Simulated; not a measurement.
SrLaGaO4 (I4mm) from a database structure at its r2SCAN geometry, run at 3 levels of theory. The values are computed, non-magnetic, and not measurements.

The LDA input:
```yaml
crystal:
  lattice:
    - [-1.924441212, 1.924441212, 6.2863425604]
    - [1.924441212, -1.924441212, 6.2863425604]
    - [1.924441212, 1.924441212, -6.2863425604]
  atoms:
    - { symbol: Sr, position: [0.6419042139, 0.6419042139, 0.0] }
    - { symbol: La, position: [0.3583096653, 0.3583096653, 0.0] }
    - { symbol: Ga, position: [0.0066038808, 0.0066038808, 0.0] }
    - { symbol: O, position: [0.9949925348, 0.4949925348, 0.5] }
    - { symbol: O, position: [0.4949925348, 0.9949925348, 0.5] }
    - { symbol: O, position: [0.83512069, 0.83512069, 0.0] }
    - { symbol: O, position: [0.1680764805, 0.1680764805, 0.0] }
kpoints:
  mp_grid: { grid: [10, 10, 10] }
  band_path:
    path:
      - [0.0, 0.0, 0.0]
      - [0.0, 0.0, 0.5]
      - [0.25, 0.25, 0.25]
      - [0.0, 0.5, 0.0]
      - [0.5, 0.5, -0.5]
      - [0.2734289713, 0.7265710287, -0.2734289713]
      - [-0.2734289713, 0.2734289713, 0.2734289713]
      - [-0.0468579425, 0.0468579425, 0.5]
      - [0.5, 0.5, -0.0468579425]
      - [-0.125, 0.125, 0.125]
    npoints: 1
hamiltonian:
  xc: lda
scf:
  occupations: { method: fixed }
  n_extra_bands: 5
output:
  forces: true
  stress: true
  eigenvalues: true
```

Main results, then, where recorded, the levels near the gap in eV from the Fermi energy (columns number the bands from 0), one row a point of the path (Γ, X, P, N, M, S, S₀, R, G, S₀–Γ (0.54)):
```
Crystal: 7 atoms, lattice volume = 93.125 Å³
Symmetry: 8 space group operations
Space group: I4mm (ITA 107)
```
```
Basis set: ecut = 420 eV, 1833 PW (Γ), FFT grids on a1+a3, a2+a3, a3
Bands: 34, of which v1, the nominal top of the filled ones, is band 29 counted from 1 (28 counted from 0)
k-points: 102 of 1000 (time reversal used)
Free energy (F): -15458.324280 eV
Fermi energy:    9.552581 eV
--- Forces (eV/Å), atoms counted from 1 ---
  atom   1  Sr      0.00000      0.00000    -0.04031
  atom   2  La      0.00000      0.00000      0.13007
  atom   3  Ga      0.00000      0.00000      0.01451
  atom   4  O       0.00000      0.00000    -0.09536
  atom   5  O       0.00000      0.00000    -0.09536
  atom   6  O       0.00000      0.00000      0.01052
  atom   7  O       0.00000      0.00000      0.07588
--- Stress (GPa, compression-positive) ---
       -6.387113       0.000000       0.000000
        0.000000      -6.387113       0.000000
        0.000000       0.000000      -7.194448
  P = ⅓ Tr σ = -6.6562 GPa (-66.562 kbar)
```
```tsv
band_24	band_25	band_26	band_27	band_28	band_29	band_30	band_31
-0.721	-0.721	-0.248	-0.248	-0.149	3.685	4.074	4.700
-0.540	-0.264	-0.149	-0.100	-0.066	4.532	4.611	4.667
-0.407	-0.348	-0.348	-0.100	-0.067	4.593	4.593	4.723
-1.416	-0.984	-0.646	-0.321	-0.268	4.511	4.669	4.762
-0.976	-0.574	-0.574	-0.225	-0.225	3.195	4.392	4.521
-1.446	-0.918	-0.730	-0.393	-0.113	4.482	4.659	4.764
-1.446	-0.918	-0.730	-0.393	-0.113	4.482	4.659	4.764
-0.618	-0.267	-0.209	-0.162	-0.078	4.541	4.616	4.671
-0.618	-0.267	-0.209	-0.162	-0.078	4.541	4.616	4.671
-1.044	-1.029	-0.817	-0.649	0.011	4.033	4.727	4.750
```

With LDA the valence top lies at S₀–Γ (0.54 of the way from S₀) and the conduction bottom at M, 3.18 eV higher; the smallest vertical gap, at M, is 3.42 eV.

Task: Another run on the same cell gave
```
Basis set: ecut = 420 eV, 1833 PW (Γ), FFT grids on a1+a3, a2+a3, a3
Bands: 68, of which v1, the nominal top of the filled ones, is band 58 counted from 1 (57 counted from 0)
k-points: 102 of 1000 (time reversal used)
Free energy (F): -15861.991418 eV
Fermi energy:    9.972078 eV
--- Forces (eV/Å), atoms counted from 1 ---
  atom   1  Sr      0.00000      0.00000      0.08468
  atom   2  La      0.00000      0.00000    -0.06092
  atom   3  Ga      0.00000      0.00000      0.01319
  atom   4  O       0.00000      0.00000    -0.07167
  atom   5  O       0.00000      0.00000    -0.07167
  atom   6  O       0.00000      0.00000    -0.17665
  atom   7  O       0.00000      0.00000      0.28302
--- Stress (GPa, compression-positive) ---
        4.068781       0.000000       0.000000
        0.000000       4.068781       0.000000
        0.000000       0.000000       3.311076
  P = ⅓ Tr σ = 3.8162 GPa (38.162 kbar)
```
```tsv
band_48	band_49	band_50	band_51	band_52	band_53	band_54	band_55	band_56	band_57	band_58	band_59	band_60	band_61	band_62	band_63
-0.780	-0.780	-0.694	-0.694	-0.311	-0.311	-0.234	-0.234	-0.155	-0.155	3.750	3.750	4.181	4.181	4.725	4.725
-0.547	-0.547	-0.278	-0.278	-0.166	-0.166	-0.135	-0.135	-0.075	-0.075	4.528	4.528	4.656	4.656	4.704	4.704
-0.428	-0.428	-0.364	-0.364	-0.346	-0.346	-0.136	-0.136	-0.075	-0.075	4.545	4.545	4.686	4.686	4.722	4.722
-1.417	-1.417	-0.989	-0.989	-0.666	-0.666	-0.332	-0.332	-0.287	-0.287	4.526	4.526	4.676	4.676	4.726	4.726
-0.972	-0.972	-0.610	-0.610	-0.569	-0.569	-0.301	-0.301	-0.193	-0.193	3.290	3.290	4.479	4.479	4.576	4.576
-1.445	-1.442	-0.927	-0.926	-0.766	-0.734	-0.416	-0.403	-0.132	-0.128	4.492	4.516	4.660	4.683	4.717	4.732
-1.445	-1.442	-0.927	-0.926	-0.766	-0.734	-0.416	-0.403	-0.132	-0.128	4.492	4.516	4.660	4.683	4.717	4.732
-0.631	-0.614	-0.283	-0.281	-0.228	-0.228	-0.182	-0.179	-0.099	-0.098	4.522	4.546	4.648	4.665	4.708	4.712
-0.631	-0.614	-0.283	-0.281	-0.228	-0.228	-0.182	-0.179	-0.099	-0.098	4.522	4.546	4.648	4.665	4.708	4.712
-1.068	-1.056	-1.021	-1.014	-0.814	-0.811	-0.661	-0.659	-0.038	0.011	4.077	4.109	4.686	4.718	4.762	4.774
```
Which level of theory and mesh gave it?

Result: It is PBE+SOC, on 10×10×10; the blocks that differ from the first input, but for the band path:
```yaml
hamiltonian:
  xc: pbe
scf:
  occupations: { method: fixed }
  n_extra_bands: 10
magnetization:
  noncollinear: true
  spin_orbit: true
```
The PBE+SOC gap is indirect, 3.28 eV (S₀–Γ (0.54 of the way from S₀) to M), below the direct gap of 3.48 eV at M. With the atoms held, the mean pressure is +3.82 GPa (compression positive).

Task: In the first input these blocks are replaced (the band path and keys that only write files left aside):
```yaml
kpoints:
  mp_grid: { grid: [6, 6, 6] }
hamiltonian:
  xc: hse06
```
What comes out?

Result:
```
Basis set: ecut = 420 eV, 1833 PW (Γ), FFT grids on a1+a3, a2+a3, a3
Bands: 34, of which v1, the nominal top of the filled ones, is band 29 counted from 1 (28 counted from 0)
k-points: 30 of 216 (time reversal used)
Exchange kernel: α = 0.2500, screened, ω = 0.2079 Å⁻¹, Wigner–Seitz truncation, v(0) = 1046.7511 eV·Å³, q-mesh 6×6×6
hybrid outer 1: dexx = +4.267e-2 eV, tail = 1.29e-4 eV
hybrid outer 2: dexx = +2.435e-6 eV, tail = 4.02e-8 eV, Δε = 4.16e-3 eV, ΔF = 1.01e-2 eV/Å
hybrid outer 3: dexx = +1.488e-9 eV, tail = 2.31e-9 eV, Δε = 9.46e-5 eV, ΔF = 1.50e-4 eV/Å
Free energy (F): -15863.088857 eV
Fermi energy:    8.863191 eV
--- Forces (eV/Å), atoms counted from 1 ---
  atom   1  Sr      0.00000      0.00000      0.00760
  atom   2  La      0.00000      0.00000      0.09273
  atom   3  Ga      0.00000      0.00000      0.02449
  atom   4  O       0.00000      0.00000    -0.08627
  atom   5  O       0.00000      0.00000    -0.08627
  atom   6  O       0.00000      0.00000    -0.02559
  atom   7  O       0.00000      0.00000      0.07329
--- Stress (GPa, compression-positive) ---
       -0.708734       0.000000       0.000000
        0.000000      -0.708734       0.000000
        0.000000       0.000000      -1.169653
  P = ⅓ Tr σ = -0.8624 GPa (-8.624 kbar)
```
```tsv
band_24	band_25	band_26	band_27	band_28	band_29	band_30	band_31
-0.751	-0.751	-0.212	-0.212	-0.107	5.441	5.904	6.694
-0.539	-0.244	-0.133	-0.120	-0.008	6.501	7.291	7.587
-0.384	-0.327	-0.327	-0.133	-0.008	6.870	6.870	7.588
-1.472	-0.994	-0.655	-0.298	-0.271	7.267	7.322	7.707
-0.976	-0.577	-0.577	-0.209	-0.209	4.819	6.167	6.952
-1.494	-0.933	-0.746	-0.393	-0.091	7.020	7.492	7.661
-1.494	-0.933	-0.746	-0.393	-0.091	7.020	7.492	7.661
-0.618	-0.247	-0.209	-0.137	-0.052	6.554	7.230	7.676
-0.618	-0.247	-0.209	-0.137	-0.052	6.554	7.230	7.676
-1.084	-1.029	-0.798	-0.636	0.036	5.997	7.391	7.497
```
With HSE06 the valence top lies at S₀–Γ (0.54 of the way from S₀) and the conduction bottom at M, 4.78 eV higher; the smallest vertical gap, at M, is 5.03 eV. The mean pressure at these positions is -0.9 GPa, compression counted positive. (The program warns that its thresholds are loose for a hybrid's stress.)

The hybrids run on coarser meshes, which limits their stresses and small splittings of levels.

Totals of different functionals, or with and without spin-orbit coupling, can't be compared.

Only the levels marked +SOC include spin-orbit coupling.

Timing: 6 timed runs behind this (inputs of 7 atoms) took 18 s to 3.9 min of wall time each (median 83 s), on 2 threads of AMD EPYC 7R13 (Zen 3), plus one NVIDIA H100 GPU for 2 of the runs. Among them: LDA single point, 18 s on 2 threads; PBE band structure, 22 s on 2 threads; PBE relaxation, 87 s on 2 threads; r2SCAN relaxation, 2.5 min on 2 threads; HSE06 single point, 3.9 min on one NVIDIA H100 GPU, with 2 threads. Each time covers all that its run computed. The hosts were shared, and the program was a development build.
